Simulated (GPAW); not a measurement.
# Sn2Pt (Fm-3m) in GPAW: equation of state

How stiff is Sn2Pt in PBE, and what volume does it want? The cell is scaled to several volumes.

Program: GPAW 26.7.0. These are calculated values, not measurements. Logs are shortened: lines on timing, memory, paths and dates and some standing lists are left out, and cuts for length are marked. The log counts tension as positive stress, the text compression.

## 1. The crystal as given

Symmetry: Fm-3m, No. 225, cubic system. Conventional cell: a = 6.425 Å, b = 6.425 Å, c = 6.425 Å, α = 90.00°, β = 90.00°, γ = 90.00°. Pt (site symmetry m-3m) is surrounded by 8 Sn at 2.78 Å. Around Sn (site symmetry -43m) lie 4 Pt at 2.78 Å.

## 2. Equation of state, PBE

run.py reads:

```python
from ase import Atoms
from ase.eos import EquationOfState
from ase.io import Trajectory
from ase.units import GPa
from gpaw import GPAW, PW

atoms = Atoms(['Pt', 'Sn', 'Sn'],
              cell=[[0.0, 3.2125, 3.2125],
                    [3.2125, 0.0, 3.2125],
                    [3.2125, 3.2125, 0.0]],
              scaled_positions=[[0.0, 0.0, 0.0],
                                [0.75, 0.75, 0.75],
                                [0.25, 0.25, 0.25]],
              pbc=True)

traj = Trajectory('eos.traj', 'w')
volumes, energies = [], []
for x in [0.94, 0.96, 0.98, 1.0, 1.02, 1.04, 1.06]:
    a = atoms.copy()
    a.set_cell(atoms.cell * x**(1 / 3), scale_atoms=True)
    calc = GPAW(mode=PW(600),
                xc='PBE',
                kpts={'size': (7, 7, 7), 'gamma': True},
                occupations={'name': 'fermi-dirac', 'width': 0.05},
                nbands=36,
                convergence={'density': 1e-05, 'energy': 1e-05},
                maxiter=150,
                txt=f'eos-{x:.2f}.txt')
    a.calc = calc
    energies.append(a.get_potential_energy(force_consistent=True))
    volumes.append(a.get_volume())
    p = -a.get_stress()[:3].mean() / GPa
    calc.write(f'eos-{x:.2f}.gpw')
    traj.write(a)
    print(f'{x:.2f} {volumes[-1]:10.4f} A^3 {energies[-1]:14.6f} eV {p:9.3f} GPa', flush=True)

v0, e0, B = EquationOfState(volumes, energies, eos='birchmurnaghan').fit()
print(f'V0 = {v0:.4f} A^3, E0 = {e0:.6f} eV, B0 = {B / GPa:.2f} GPa')
```

Potentials or basis: GPAW PAW data sets (gpaw-data 1.2.1), pw.

Launch:

```console
OMP_NUM_THREADS=1 python run.py
```

Log:

```text
__  _  _
 | _ |_)|_||  |
 |__||  | ||/\| - 26.7.0

Input parameters:
  mode=PW(ecut=600.0),
  convergence={'density': 1e-05, 'energy': 1e-05},
  kpts=MonkhorstPack(size=(7, 7, 7), gamma=True),
  maxiter=150,
  nbands=36,
  occupations=Occupations(name='fermi-dirac', width=0.05),
  xc=XC(name='PBE')

Diagonalizing LCAO Hamiltonian
Converting LCAO to pw mode

                      Sn

            Sn

       Pt

Atoms  # Å, Bohr magnetons
|   | symbol |        x |        y |        z |    initial magnetic moments |
|---|--------|----------|----------|----------|-----------------------------|
| 0 |     Pt | 0.000000 | 0.000000 | 0.000000 | ( 0.0000,  0.0000,  0.0000) |
| 1 |     Sn | 4.753624 | 4.753624 | 4.753624 | ( 0.0000,  0.0000,  0.0000) |
| 2 |     Sn | 1.584541 | 1.584541 | 1.584541 | ( 0.0000,  0.0000,  0.0000) |

Unit cell  # Å
| periodic |        x |        y |        z |  lengths |    angles |
|----------|----------|----------|----------|----------|-----------|
|      yes | 0.000000 | 3.169083 | 3.169083 | 4.481759 | 60.000000 |
|      yes | 3.169083 | 0.000000 | 3.169083 | 4.481759 | 60.000000 |
|      yes | 3.169083 | 3.169083 | 0.000000 | 4.481759 | 60.000000 |

Number of symmetries: 48
Symmetry operations  # r_c * U_cc + t_c -> r_c
|    | kind |            matrix            |
|----|------|------------------------------|
|  0 |  σ   |  1, 0, 0,  1, 0,-1,  1,-1, 0 |
|  1 |  C2  |  1, 0, 0,  1,-1, 0,  1, 0,-1 |
|  2 |  E   |  1, 0, 0,  0, 1, 0,  0, 0, 1 |
|  3 |  σ   |  1, 0, 0,  0, 0, 1,  0, 1, 0 |
|  4 |  C4  |  1, 0,-1,  1, 0, 0,  1,-1, 0 |
|  5 |  S6  |  1, 0,-1,  1,-1, 0,  1, 0, 0 |
|  6 |  σ   |  1, 0,-1,  0, 1,-1,  0, 0,-1 |
|  7 |  C3  |  1, 0,-1,  0, 0,-1,  0, 1,-1 |
|  8 |  S6  |  1,-1, 0,  1, 0, 0,  1, 0,-1 |
|  9 |  C4  |  1,-1, 0,  1, 0,-1,  1, 0, 0 |
| 10 |  C3  |  1,-1, 0,  0,-1, 1,  0,-1, 0 |
| 11 |  σ   |  1,-1, 0,  0,-1, 0,  0,-1, 1 |
| 12 |  σ   |  0, 1, 0,  1, 0, 0,  0, 0, 1 |
| 13 |  C4  |  0, 1, 0,  0, 1,-1, -1, 1, 0 |
| 14 |  C3  |  0, 1, 0,  0, 0, 1,  1, 0, 0 |
| 15 |  S6  |  0, 1, 0, -1, 1, 0,  0, 1,-1 |
| 16 |  C2  |  0, 1,-1,  1, 0,-1,  0, 0,-1 |
| 17 |  σ   |  0, 1,-1,  0, 1, 0, -1, 1, 0 |
| 18 |  S4  |  0, 1,-1,  0, 0,-1,  1, 0,-1 |
| 19 |  C4  |  0, 1,-1, -1, 1, 0,  0, 1, 0 |
| 20 |  C3  |  0, 0, 1,  1, 0, 0,  0, 1, 0 |
| 21 |  σ   |  0, 0, 1,  0, 1, 0,  1, 0, 0 |
| 22 |  S6  |  0, 0, 1,  0,-1, 1, -1, 0, 1 |
| 23 |  C4  |  0, 0, 1, -1, 0, 1,  0,-1, 1 |
| 24 |  S4  |  0, 0,-1,  1, 0,-1,  0, 1,-1 |
| 25 |  C3  |  0, 0,-1,  0, 1,-1,  1, 0,-1 |
| 26 |  C2  |  0, 0,-1,  0,-1, 0, -1, 0, 0 |
| 27 |  S6  |  0, 0,-1, -1, 0, 0,  0,-1, 0 |
| 28 |  S4  |  0,-1, 1,  1,-1, 0,  0,-1, 0 |
| 29 |  C4  |  0,-1, 1,  0, 0, 1, -1, 0, 1 |
| 30 |  C2  |  0,-1, 1,  0,-1, 0,  1,-1, 0 |
| 31 |  σ   |  0,-1, 1, -1, 0, 1,  0, 0, 1 |
| 32 |  C3  |  0,-1, 0,  1,-1, 0,  0,-1, 1 |
| 33 |  S6  |  0,-1, 0,  0, 0,-1, -1, 0, 0 |
| 34 |  S4  |  0,-1, 0,  0,-1, 1,  1,-1, 0 |
| 35 |  C2  |  0,-1, 0, -1, 0, 0,  0, 0,-1 |
| 36 |  C2  | -1, 1, 0,  0, 1, 0,  0, 1,-1 |
| 37 |  S6  | -1, 1, 0,  0, 1,-1,  0, 1, 0 |
| 38 |  S4  | -1, 1, 0, -1, 0, 1, -1, 0, 0 |
| 39 |  C3  | -1, 1, 0, -1, 0, 0, -1, 0, 1 |
| 40 |  S6  | -1, 0, 1,  0, 0, 1,  0,-1, 1 |
| 41 |  C2  | -1, 0, 1,  0,-1, 1,  0, 0, 1 |
| 42 |  C3  | -1, 0, 1, -1, 1, 0, -1, 0, 0 |
| 43 |  S4  | -1, 0, 1, -1, 0, 0, -1, 1, 0 |
| 44 |  C2  | -1, 0, 0,  0, 0,-1,  0,-1, 0 |
| 45 |  i   | -1, 0, 0,  0,-1, 0,  0, 0,-1 |
| 46 |  σ   | -1, 0, 0, -1, 1, 0, -1, 0, 1 |
| 47 |  C2  | -1, 0, 0, -1, 0, 1, -1, 1, 0 |

BZ-sampling:
  Number of BZ points: 343
  Number of IBZ points: 20

  Monkhorst-Pack size: [7, 7, 7]
  Monkhorst-Pack shift: [0, 0, 0]

K-points  # in reciprocal-cell coordinates
|     |                                coordinates |     weight |
|-----|--------------------------------------------|------------|
|   0 | (  0.00000000,   0.00000000,   0.00000000) | 0.00291545 |
|   1 | (  0.14285714,   0.14285714,   0.00000000) | 0.01749271 |
|   2 | (  0.14285714,   0.14285714,   0.14285714) | 0.02332362 |
|   3 | (  0.28571429,   0.14285714,   0.14285714) | 0.03498542 |
|   4 | (  0.28571429,   0.28571429,   0.00000000) | 0.01749271 |
|   5 | (  0.28571429,   0.28571429,   0.14285714) | 0.06997085 |
|   6 | (  0.28571429,   0.28571429,   0.28571429) | 0.02332362 |
|   7 | (  0.42857143,  -0.28571429,  -0.28571429) | 0.03498542 |
|   8 | (  0.42857143,   0.28571429,  -0.42857143) | 0.13994169 |
|   9 | (  0.42857143,   0.28571429,  -0.28571429) | 0.06997085 |
| ... |                                            |            |
|  19 | (  0.42857143,   0.42857143,   0.42857143) | 0.02332362 |

Plane wave coefficients: 2141
Cutoff: 600.0 eV

Spin-components: 1 (collinear spins)
Bands:           36
Projectors:      18
Spin-degeneracy: 2
Datatype:        complex128

Parallelization:
  kpt:    1
  domain: 1
  band:   1

Density:
  Valence electrons: 44.0
  Components: 1
  Grid points: [27 27 27]
  Charge: 0.0  # |e|

Potential:
  Grid points: [27 27 27]

species:
  Pt:
    name:    Platinum
    Z:       78.0
    valence: 16
    core:    62
    charge:  0.0  # [|e|]
    compensation charges:
      type: gauss
      rc: 0.41  # [Å]
      lmax: 2
    cutoffs:
      filter: 2.26  # [Å]
      core: 2.26  # [Å]
    projectors
    | kind |    occ | energy [eV] | rcut [Å] |
    |------|--------|-------------|----------|
    |   6s |  1.000 |      -5.628 |    1.307 |
    |   5p |  6.000 |     -56.051 |    1.371 |
    |   6p |  0.000 |      -0.845 |    1.371 |
    |   5d |  9.000 |      -6.153 |    1.307 |
    |    s |        |      21.583 |    1.307 |
    |    d |        |      21.058 |    1.307 |

    Using partial waves for Pt as LCAO basis

  Sn:
    name:    Tin
    Z:       50.0
    valence: 14
    core:    36
    charge:  0.0  # [|e|]
    compensation charges:
      type: gauss
      rc: 0.38  # [Å]
      lmax: 2
    cutoffs:
      filter: 2.23  # [Å]
      core: 2.35  # [Å]
    projectors
    | kind |    occ | energy [eV] | rcut [Å] |
    |------|--------|-------------|----------|
    |   5s |  2.000 |     -10.538 |    1.201 |
    |   5p |  2.000 |      -3.696 |    1.270 |
    |   4d | 10.000 |     -25.845 |    1.185 |
    |    s |        |      16.674 |    1.201 |
    |    p |        |      23.515 |    1.270 |
    |    d |        |       1.367 |    1.185 |

    Using partial waves for Sn as LCAO basis

Reference energy: -836396.749382  # eV

eigensolver:
  PPCG
  Converge bands: occupied
  niter=2

density mixing:
  MSR1-Mixer
  Pratt-step length: 0.05
  Maximum mixing coefficient: 0.75
  Old densities: 10
  SVD Regularization: 0.005
  Good broyden scale: 1.0
  Trust region scale: 1.0
  Backstep threshold: 4.0
  History deletion threshold: 6.0
  Fourier metric: weight=20.0, sigma=0.015

occupation numbers:
  Fermi-Dirac:
    width: 0.0500  # eV

poisson solver:
  ecut: 4800.0  # eV

xc functional:
  name: PBE with 2 nearest neighbor stencil

convergence criteria:
[... 6 lines left out ...]
|iter     | |      energy | eigst |  dens |
|---------|-|-------------|-------|-------|
|iter:   1| |  -16.059184 | +0.41 |       |
|iter:   2| |  -16.031592 | -1.66 | -1.32 |
|iter:   3| |  -15.665505 | -2.01 | -1.34 |
|iter:   4| |  -15.657752 | -2.92 | -2.07 |
|iter:   5| |  -15.652996 | -3.60 | -2.18 |
|iter:   6| |  -15.653569 | -4.02 | -2.66 |
|iter:   7| |  -15.653583 | -5.93 | -3.90 |
|iter:   8| |  -15.653573c| -6.64 | -4.06 |
|iter:   9| |  -15.653572c| -8.15c| -5.13c|

Converged in 9 steps
Energy contributions relative to reference atoms: (reference = -836396.749382)

Energy contributions:
  Kinetic:          20.994513
  Coulomb:         -18.881956
  Zero:             -0.561401
  External:          0.000000
  Xc:              -17.200346
  Entropy:          -0.008766
  Spinorbit:         0.000000
  ----------------------------
  Free energy:     -15.657955
  Extrapolated:    -15.653572

dipole moment: (-21.745887, -21.745887, -21.745887)  # |e|*Ang

Fermi level: 9.799
Eigenvalues  # (at kpt = [0.000, 0.000, 0.000])
| band index |      eig [eV] | occ [0-2] |
|------------|---------------|-----------|
|          0 |       -43.748 |     2.000 |
|        ... |               |           |
|         12 |       -11.905 |     2.000 |
|         13 |        -2.453 |     2.000 |
|         14 |         4.129 |     2.000 |
|         15 |         4.129 |     2.000 |
|         16 |         4.129 |     2.000 |
|         17 |         5.857 |     2.000 |
|         18 |         5.857 |     2.000 |
|         19 |         7.047 |     2.000 |
|         20 |        12.206 |     0.000 |
|         21 |        12.206 |     0.000 |
|         22 |        12.206 |     0.000 |
|         23 |        12.529 |     0.000 |
|         24 |        12.529 |     0.000 |
|         25 |        12.529 |     0.000 |
|         26 |        13.697 |     0.000 |
|         27 |        13.697 |     0.000 |
|        ... |               |           |
|         35 |        26.377 |     0.000 |

No gap
No difference between direct/indirect transitions

Stress tensor  # eV/Ang^3
|         x |         y |         z |
|-----------|-----------|-----------|
| -0.073120 | -0.000000 |  0.000000 |
| -0.000000 | -0.073120 | -0.000000 |
|  0.000000 | -0.000000 | -0.073120 |

# Writing to eos-0.96.gpw (mode='')
```

It took 3.2 min on 1 thread of Intel Xeon Platinum 8488C (Sapphire Rapids), shared host; peak memory 0.29 GiB.

Results:

- Equilibrium volume: 23.36 Å³/atom (rough: see the caveat)
- Bulk modulus: 96 GPa (rough)

Energy against volume, from the lowest point:
| volume (Å³/atom) | energy (meV/atom) |
| --- | --- |
| 20.776 | 108.19 |
| 21.218 | 71.31 |
| 21.660 | 43.09 |
| 22.102 | 22.64 |
| 22.544 | 9.13 |
| 22.986 | 1.82 |
| 23.428 | 0.00 |

Caveat: the minimum lies near or beyond the end of the volumes run. The run has no spin-orbit coupling, so splittings on Pt are missing.
